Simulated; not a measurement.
# ErCo2Ge2 (I4/mmm): reference runs

How does ErCo2Ge2 come out in PBEsol? The cell is run as given.

All numbers are computed with an electronic-structure code; they aren't measurements. Logs are shortened: lines on timing, memory, paths and dates and some standing lists are left out, and cuts for length are marked.

**1. Starting point**

The structure is tetragonal, space group I4/mmm (No. 139). Conventional cell: a = 3.905 Å, b = 3.905 Å, c = 10.000 Å, α = 90.00°, β = 90.00°, γ = 90.00°. Er (site symmetry 4/mmm) is surrounded by 8 Ge at 3.04 Å and 8 Co at 3.17 Å. Around Ge (site symmetry 4mm) lie 4 Co at 2.31 Å and 1 Ge at 2.55 Å. Co (site symmetry -4m2) is surrounded by 4 Ge at 2.31 Å.

The cell is a database's computed one.

**2. Single point, PBEsol, collinear spin, ferromagnetic start**

Input file input.yaml:

```yaml
crystal:
  lattice:
    - [-1.9525576412, 1.9525576412, 5.0000157168]
    - [1.9525576412, -1.9525576412, 5.0000157168]
    - [1.9525576412, 1.9525576412, -5.0000157168]
  atoms:
    - { symbol: Er, position: [0.0, 0.0, 0.0], spin: 3.0 }
    - { symbol: Ge, position: [0.37261932, 0.37261932, 0.0] }
    - { symbol: Ge, position: [0.62738068, 0.62738068, 0.0] }
    - { symbol: Co, position: [0.75, 0.25, 0.5], spin: 2.0 }
    - { symbol: Co, position: [0.25, 0.75, 0.5], spin: 2.0 }
hamiltonian:
  xc: pbesol
  pseudopotentials: { kind: paw }
magnetization:
  spin_polarized: true
kpoints:
  mp_grid: { grid: [10, 10, 10] }
scf:
  occupations: { method: fermi_dirac, width: 0.05 }
output:
  forces: true
  stress: true
  eigenvalues: true
```

Potentials or basis: built-in PAW.

Started as:

```
$ dft run input.yaml --threads 2 --pin off --max-ram 5632MiB --backend cpu --events-out ev --progress --plain --runs-dir out
```

The log of the run:

```text
Warning: RAYON_NUM_THREADS=2 ignored (pool sized by the plan → 2); use --threads N
basis.fft_grid_basis auto: the FFT boxes are laid along the combinations [[1, 0, 1], [0, 1, 1], [0, 0, 1]] of the cell's own vectors, 3.905, 3.905 and 5.712 Å long. The dense box has 27×27×40 points. Along the cell's own vectors, as sized, it would have 40×40×40, 2.19 times as many. Of the 16 symmetry operations that the crystal satisfies within crystal.symmetry.tolerance (time reversal apart; of a slab, those that keep its plane) the dense box along the cell's own vectors carries 16, and the one as laid loses 12 of those. basis.fft_grid_basis: typed keeps the cell's own vectors: state it where this run's energies or levels are differenced outside the engine with another run's, or held beside a run that keeps those vectors.
Engine: dft, aarch64-unknown-linux-gnu
Pseudopotentials: kind: paw
Pseudopotential: Er, paw, valence charge 22, recommended cutoff 420 eV (normal), Er.paw
Pseudopotential: Ge, paw, valence charge 14, recommended cutoff 420 eV (normal), Ge.paw
Pseudopotential: Co, paw, valence charge 17, recommended cutoff 420 eV (normal), Co.paw
Functional definition: PBEsol
  exchange = pbesol_x
  correlation = pbesol_c
Crystal: 5 atoms, lattice volume = 76.250 Å³
Basis set: ecut = 420 eV, 1517 PW (Γ), FFT grids on a1+a3, a2+a3, a3, exchange–correlation on 54×54×80 points (8 copies of the dense FFT grid, shifted against one another)
Bands: 55, of which v1, the nominal top of the filled ones, is band 42 counted from 1 (41 counted from 0)
Symmetry: 16 space group operations
Space group: I4/mmm (ITA 139), of the structure as read, at distance tolerance 4.2e-5 Å
Magnetic group: BNS 139.531 (UNI 1191), of the structure as read, at distance tolerance 4.2e-5 Å
k-points: 102 of 1000
Non-local potential: Er, projectors of the file, l = 0: 3, l = 1: 2, l = 2: 2, l = 3: 3
Non-local potential: Ge, projectors of the file, l = 0: 2, l = 1: 2, l = 2: 3, l = 3: 1
Non-local potential: Co, projectors of the file, l = 0: 3, l = 1: 2, l = 2: 3, l = 3: 1
PAW form: soft (Blöchl's): semilocal exchange-correlation on the pseudo side does not see the compensation charge
PAW frozen core: Er, regenerated for the run's functional, and the local potential with it (the file was generated under x = pbe(κ = 0.804, μ = 0.2195149727645171), c = pbe(β = 0.06672455060314922))
PAW frozen core: Ge, regenerated for the run's functional, and the local potential with it (the file was generated under x = pbe(κ = 0.804, μ = 0.2195149727645171), c = pbe(β = 0.06672455060314922))
[... 82 lines left out ...]
Magnetization: 2.5367 μB (43.2684 up, 40.7316 down)
Absolute magnetization: 2.6126 μB (∫|ρ↑−ρ↓|, with the PAW one-centre terms)
Spin contamination: 0.1369 ħ² per cell (⟨S²⟩ above its minimum at these occupations)
Per-site moments (μB) at R_I (Å): [(2.5626781496046935, 1.2544040660957434), (-0.0018703036212910382, 0.9510822920526157), (-0.001870303621291499, 0.9510822920526157), (-0.005053481232436073, 0.9510822920526157), (-0.005053481232436023, 0.9510822920526157)]
Free energy (F): -30669.557359 eV
Harris-Foulkes:  -30669.557359 eV  (|F-HF|=5.56e-8)
Internal energy: -30669.501693 eV  (E = F + TS)
E sigma→0 (E₀):  -30669.529526 eV
Entropy (-TS):   -0.055666 eV (-11.133 meV/atom)
Fermi energy:    15.862251 eV
--- Per-component energies (eV) ---
  E_band       = -569.768790
  E_kinetic    = 1521.945078
  E_local      = -14546.084414  (includes V_loc(G=0)·N_el)
  E_nonlocal   = 2430.307912
  E_hartree    = 6270.190971
  E_xc         = -664.955656
  E_vxc        = -773.599826  (∫ρ·V_xc dr)
  E_paw        = -13943.096711  (= ΣΔE_a)
  E_vpaw       = -1742.699069  (= ΣTr[D̂ρ^β])
  E_aug_tail   = 0.000696  (compensation charges beyond the density's cutoff)
  E_ewald      = -11740.990988
  E_core_change = 3.181419  (= ΣΔE_core)
  E_smearing   = -0.055666  (= −TS)
  E_closure    = -0.000000  (closes the sum)
  Σ components = -30669.557359   (vs F -30669.557359, Δ=0.00e0)
--- Forces (eV/Å), atoms counted from 1 ---
  atom   1  Er     0.00000000     0.00000000     0.00000000
  atom   2  Ge     0.00000000     0.00000000    -0.10289769
  atom   3  Ge     0.00000000     0.00000000     0.10289769
  atom   4  Co     0.00000000     0.00000000    -0.01282414
  atom   5  Co     0.00000000     0.00000000     0.01282414
  max |Σ_I F_I| component: 2.43e-17 eV/Å
--- Stress (GPa, compression-positive) ---
       -0.896760       0.000000       0.000000
        0.000000      -0.904198       0.000000
        0.000000       0.000000       0.660400
  P = ⅓ Tr σ = -0.3802 GPa (-3.802 kbar)
--- Band table (eV; the first three rows and the last of 342) ---
  k-point 0 ↑: bands = ["-78.5628", "-78.5530", "-42.0799", "-42.0744", "-42.0250", "-42.0195", "-41.9300", "-41.9184", "-33.3703", "-8.3606", "-8.3194", "-8.3192", "-8.2405", "-8.2405", "-8.2396", "-8.2358", "-8.2217", "-8.2040", "-8.2033", "-7.4018", "-7.3942", "-7.3910", "4.1181", "8.1837", "10.0756", "12.6672", "12.6699", "13.0277", "13.0801", "13.1011", "13.1880", "13.2267", "13.8331", "13.8344", "13.9023", "13.9496", "14.0488", "14.0511", "14.8052", "14.8324", "15.2186", "15.2224", "15.2356", "15.7678", "15.8109", "18.4917", "18.5055", "19.7940", "20.0414", "21.0413", "21.3281", "21.4057", "22.3818", "22.3864", "24.9234"]
  k-point 1 ↑: bands = ["-78.5623", "-78.5535", "-42.0788", "-42.0704", "-42.0291", "-42.0207", "-41.9294", "-41.9190", "-33.3695", "-8.3606", "-8.3211", "-8.3161", "-8.2414", "-8.2406", "-8.2392", "-8.2344", "-8.2274", "-8.2056", "-8.1992", "-7.4154", "-7.4062", "-7.3898", "4.3118", "8.1514", "10.2577", "12.3602", "12.6974", "12.9924", "13.0470", "13.0962", "13.2643", "13.2853", "13.5632", "13.7640", "13.8613", "13.8911", "13.9287", "14.2568", "14.7491", "14.8575", "15.0315", "15.1424", "15.1650", "15.7305", "15.9997", "17.3302", "18.9434", "20.0035", "20.6980", "20.9563", "21.6638", "22.0616", "22.5146", "23.2292", "24.4822"]
  k-point 2 ↑: bands = ["-78.5611", "-78.5547", "-42.0797", "-42.0561", "-42.0438", "-42.0201", "-41.9279", "-41.9203", "-33.3675", "-8.3607", "-8.3259", "-8.3105", "-8.2434", "-8.2400", "-8.2396", "-8.2375", "-8.2309", "-8.2123", "-8.1900", "-7.4502", "-7.4342", "-7.3833", "4.8280", "8.0974", "10.6036", "11.8310", "12.4489", "12.7854", "13.0347", "13.0886", "13.1291", "13.3945", "13.4263", "13.7224", "13.8489", "13.8594", "13.9024", "14.4299", "14.6230", "14.7789", "14.8891", "14.9338", "15.0194", "15.6094", "16.1689", "16.4714", "19.9577", "20.2109", "20.2958", "21.1364", "22.1778", "22.2473", "22.3427", "23.9138", "24.6773"]
  k-point 170 ↓: bands = ["-78.5672", "-78.5575", "-42.0869", "-42.0866", "-42.0320", "-42.0317", "-41.9242", "-41.9126", "-32.2697", "-8.3652", "-8.3192", "-8.3192", "-8.2469", "-8.2337", "-8.2336", "-8.2305", "-8.2136", "-8.2127", "-8.1875", "-6.6441", "-6.6394", "-6.6325", "5.4200", "5.7158", "11.3297", "12.7663", "12.7667", "13.1839", "13.3636", "13.6786", "13.6969", "13.9334", "15.0861", "15.1755", "15.1976", "15.2021", "15.2381", "15.5983", "15.7473", "15.7506", "15.9493", "16.0434", "16.1359", "16.2249", "17.1072", "19.2092", "19.3859", "19.3859", "19.7765", "19.9223", "21.2522", "22.4748", "22.4757", "22.4786", "22.7430"]
```

Wall time 5.7 min (2 threads of Arm Neoverse V2, shared host); peak memory 1 GiB.

What came out:

* Free energy: -30669.5574 eV
* Pressure: -0.4 GPa
* Band gap on the k mesh: none (metal or under the smearing width)
* Net moment: 2.54 μB per cell
* Absolute moment: 2.61 μB per cell
* Site moments: Er +2.56; Ge -0.00; Co -0.01 μB

Stress tensor (GPa, compression positive):
```
-0.90  0.00  0.00
 0.00 -0.90  0.00
 0.00  0.00  0.66
```

Caveat: the magnetic or orbital state may not be the lowest; spin-orbit coupling is left out, which moves the levels of the heavy elements; without U or exact exchange the f levels are misplaced, which can close gaps and shift moments and volumes; the PAW data sets come from PBE, with cores solved anew for the run's functional, which leaves a small shift of forces and pressure. The state reached can hang on the start; a lower one may exist.
